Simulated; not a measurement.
# Relaxation of MgSb₂

Computed with DFT PBEsol, scalar-relativistic, plane waves, PAW. Run with 420 eV cutoff, 10×10×6 k-mesh, Gaussian smearing of 0.10 eV, no spin polarisation.

What was changed in BaN2: Ba → Mg, N → Sb on all its sites, cell and atoms relaxed.

Command:

```bash
dft run input.yaml --threads 1 --pin off --max-ram 2560MiB --backend cpu --events-out ev --progress --plain --runs-dir out
```

Input:

```yaml
crystal:
  lattice:
    - [4.479187259, -2.2784450038, -0.1301435583]
    - [4.479187259, 2.2784450038, -0.1301435583]
    - [-2.576291458, 0.0, 8.2644141645]
  atoms:
    - { symbol: Mg, position: [1.0001343505, -0.0001343505, 0.25] }
    - { symbol: Mg, position: [-0.0001343505, 1.0001343505, 0.75] }
    - { symbol: Sb, position: [0.2589474326, 0.2589353315, 0.1173681457] }
    - { symbol: Sb, position: [0.7410646685, 0.7410525674, 0.3826318543] }
    - { symbol: Sb, position: [0.7410525674, 0.7410646685, 0.8826318543] }
    - { symbol: Sb, position: [0.2589353315, 0.2589474326, 0.6173681457] }
basis:
  ecutwfc: 420
kpoints:
  mp_grid: { grid: [10, 10, 6] }
hamiltonian:
  xc: pbesol
scf:
  occupations: { method: gaussian, width: 0.1 }
output:
  forces: true
  stress: true
  eigenvalues: true
relax:
  adjacent_minimum: "off"
  f_tol: 0.01
  max_steps: 60
  cell: { stress_tol: 0.1 }
```

F is the free energy. Steps run on the plane waves of an earlier cell, but the last one, and at times one on the way, on a freshly chosen basis, so a repeated geometry can differ a little in energy.

Steps:

```
step F − F(1) (eV) largest force component (eV/Å) V (Å³/atom) P (GPa)
   1         0.0000                           0.039       27.860    -0.23
   2        -0.0075                           0.023       27.614     0.17
   3        -0.0167                           0.057       27.384     0.41
   4        -0.0218                           0.028       27.510     0.20
   5        -0.0238                           0.010       27.564    -0.03
   6        -0.0245                           0.010       27.564    -0.03
   7        -0.0249                           0.013       27.523     0.02
   8        -0.0247                           0.019       27.527    -0.02
   9        -0.0249                           0.000       27.527     0.00
  10        -0.0246                           0.000       27.527     0.00
```

Relaxed structure:

```
CELL_PARAMETERS angstrom
4.49613 -2.35071 -0.17924
4.49613 2.35071 -0.17924
-2.68662 0.00000 7.92045
ATOMIC_POSITIONS crystal
Mg 0.00000 0.00000 0.25000
Mg 0.00000 0.00000 0.75000
Sb 0.26115 0.26115 0.11705
Sb 0.73885 0.73885 0.38295
Sb 0.73885 0.73885 0.88295
Sb 0.26115 0.26115 0.61705
```

The structure is monoclinic, space group C2/m (No. 12). Conventional cell: a = 8.999 Å, b = 4.701 Å, c = 4.182 Å, α = 90.00°, β = 111.02°, γ = 90.00°. Around Mg (site symmetry 2/m) lie 8 Sb at 2.94 to 3.13 Å. Sb (site symmetry m) is surrounded by 4 Mg at 2.94 to 3.13 Å and 4 Sb at 3.02 to 3.29 Å.

The run converged. The run took 12 min on 1 thread of Arm Neoverse V2 (shared host), peak memory 1.1 GiB.